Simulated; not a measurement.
# MoSe2: pressure against volume

An exercise on one series of results from a longer session: the logs are not shown, and one member is left open.

Method: DFT PBEsol, scalar-relativistic.

### The structure to begin with

The structure is trigonal, space group R3m (No. 160). Conventional cell: a = 3.292 Å, b = 3.292 Å, c = 19.392 Å, α = 90.00°, β = 90.00°, γ = 120.00°. Around Mo (site symmetry 3m) lie 6 Se at 2.49 Å. Se (site symmetry 3m) is surrounded by 3 Mo at 2.49 Å.

Coordinates:

```
CELL_PARAMETERS angstrom
1.64600 0.95032 6.46400
-1.64600 0.95032 6.46400
0.00000 -1.90064 6.46400
ATOMIC_POSITIONS crystal
Mo 0.66670 0.66670 0.66670
Se 0.25037 0.25037 0.25037
Se 0.41670 0.41670 0.41670
```

Atoms are numbered in the order of the input: Mo1, Se2, Se3.

The first run:

Input file input.yaml:

```yaml
crystal:
  lattice:
    - [1.6123996619, 0.9309193788, 6.3320446067]
    - [-1.6123996619, 0.9309193788, 6.3320446067]
    - [0.0, -1.8618387577, 6.3320446067]
  atoms:
    - { symbol: Mo, position: [0.6667, 0.6667, 0.6667] }
    - { symbol: Se, position: [0.2503666667, 0.2503666667, 0.2503666667] }
    - { symbol: Se, position: [0.4167, 0.4167, 0.4167] }
kpoints:
  mp_grid: { grid: [14, 14, 14] }
  band_path:
    path:
      - [0.0, 0.0, 0.0]
      - [-0.5, -0.5, -0.5]
      - [-0.5, -0.1810760353, -0.8189239647]
      - [-0.1810760353, 0.1810760353, -0.5]
      - [0.0, 0.0, -0.5]
      - [0.0, 0.0, 0.0]
      - [0.0, 0.3405380176, -0.3405380177]
      - [-0.3405380177, 0.0, -0.6594619824]
      - [-0.5, 0.0, -0.5]
    npoints: 5
scf:
  occupations: { method: fermi_dirac, width: 0.08 }
hamiltonian:
  xc: pbesol
  pseudopotentials: { kind: all_electron, lapw: { basis_error: 0.0005 } }
output:
  forces: true
  stress: true
  eigenvalues: true
```

Launch:

```console
$ dft run input.yaml --threads 1 --pin off --max-ram 4096MiB --backend cpu --events-out ev --progress --plain --runs-dir out
```

Among the steps run: Volume × 0.94, LAPW; Volume × 0.94, PAW; Volume × 0.98, LAPW; Volume × 0.98, PAW; Volume × 0.98, crystal datasets; Volume × 1.01, LAPW; Volume × 1.01, PAW; Volume × 1.01, crystal datasets; Volume × 1.04, LAPW; Volume × 1.04, PAW; Volume × 1.04, crystal datasets.

One table of the session follows, with a row left open; its other results are not shown here.

| method | volume (Å³/atom) | pressure (GPa) | gap on the k mesh (eV) | largest force (eV/Å) |
| --- | --- | --- | --- | --- |
| LAPW | 19.009 | 12.86 | 0.86 | 1.980 |
| LAPW | 19.818 | 5.87 | 0.89 | 1.173 |
| LAPW | 20.425 | 1.52 | 0.91 | 0.643 |
| LAPW | 21.031 | -2.18 | 0.91 | 0.170 |
| PAW | 19.009 | ? | ? | ? |
| PAW | 19.818 | 5.86 | 0.89 | 1.172 |
| PAW | 20.425 | 1.51 | 0.90 | 0.643 |
| PAW | 21.031 | -2.19 | 0.91 | 0.170 |
| crystal datasets | 19.818 | 5.87 | 0.89 | 1.173 |
| crystal datasets | 20.425 | 1.52 | 0.91 | 0.643 |
| crystal datasets | 21.031 | -2.18 | 0.91 | 0.171 |

Q: Estimate the row for PAW, 19.009 from the others.

As computed: pressure (GPa): 12.85; gap on the k mesh (eV): 0.86; largest force (eV/Å): 1.979. In the column «pressure (GPa)» it lies between crystal datasets, 19.818 (5.87) and LAPW, 19.009 (12.86).

Caveats from the session: Shape and positions are held, so a fully relaxed modulus can be lower. Warnings in the runs' records: gradients without spin orbit, crystal datasets made.

Time and hardware: 11 timed runs behind this (inputs of 3 atoms) took 40 s to 11 min of wall time each (median 1.7 min), on one thread of Arm Neoverse V1. The hosts were shared, and the program was a development build.
